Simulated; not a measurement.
# TiRu: the change of pressure with volume scale

Periodic Kohn-Sham DFT of a crystal at fixed atoms, scaled to volume_scale times the given cell; pressure positive in compression, energy less spherical unpolarised free atoms, largest_vzz the field gradient of largest size among the nuclei. The results are calculated, by an electronic-structure code.

The cell before it is scaled or strained (space group Pm-3m, No. 221):
```
CELL_PARAMETERS angstrom
3.06700 0.00000 0.00000
0.00000 3.06700 0.00000
0.00000 0.00000 3.06700
ATOMIC_POSITIONS crystal
Ti 0.50000 0.50000 0.50000
Ru 0.00000 0.00000 0.00000
```

Settings of every row: method frozen-core PAW; functional PBE; relativity scalar; k mesh 12x12x12; filling fermi-dirac; smearing width 0.05 eV; wave cutoff 420 eV; paw set soft_2.

Atom start moment: 0 on all atoms.

| row | volume scale | V (Å³/atom) | pressure (GPa) |
| --- | --- | --- | --- |
| 1 | 0.95 | 13.704 | 16.139 |
| 2 | 0.975 | 14.064 | 9.228 |
| 3 | 1 | 14.425 | 3.148 |
| 4 | 1.025 | 14.785 | ? |
| 5 | 1.05 | 15.146 | -6.881 |

Question: what pressure should row 4 give?

Worked fit of pressure. Take u = (V_r/V)^(2/3) − 1 with V_r = 14.245 Å³ an atom, which is twice the finite (Eulerian) strain; such expansions in the strain, on which the Birch-Murnaghan equation of state is built, carry the rest volume and the bulk modulus. The shown rows have u = 0.02615, 0.00856, -0.00834, -0.04006. Least squares give pressure = 6.0836 + 360.398 × u + 918.52 × u² GPa; a straight line predicts inner rows, each left out in turn, worse (root mean square 0.63 against 0.016 GPa). The rows lie off it by 0.003, -0.008, 0.006, -0.001 (root mean square 0.0052 GPa). The pressure vanishes at u = -0.0177, or V = 14.63 Å³ an atom, and there the bulk modulus at fixed shape and fractions is B = −V dP/dV = (2/3)(1 + u) dP/du = 215 GPa. The withheld row has u = -0.0245, so the fit gives 6.0836 + 360.398 × (-0.0245) + 918.52 × (-0.0245)² = -2.195 GPa.

The calculation gave -2.193 GPa. The fit lies 0.002 GPa (0.0087 % of the column's range) below it; its largest miss of a shown row is 0.008 GPa.

Cost: 5 timed runs behind this (inputs of 2 atoms) took 4.5 to 18 s of wall time each (median 5.3 s), on one thread of Arm Neoverse V1. Launch command: `dft run input.yaml --threads 1 --pin off --max-ram 2048MiB --backend cpu --events-out ev --progress --plain --runs-dir out`. The hosts were shared with other jobs. The program was a development build.
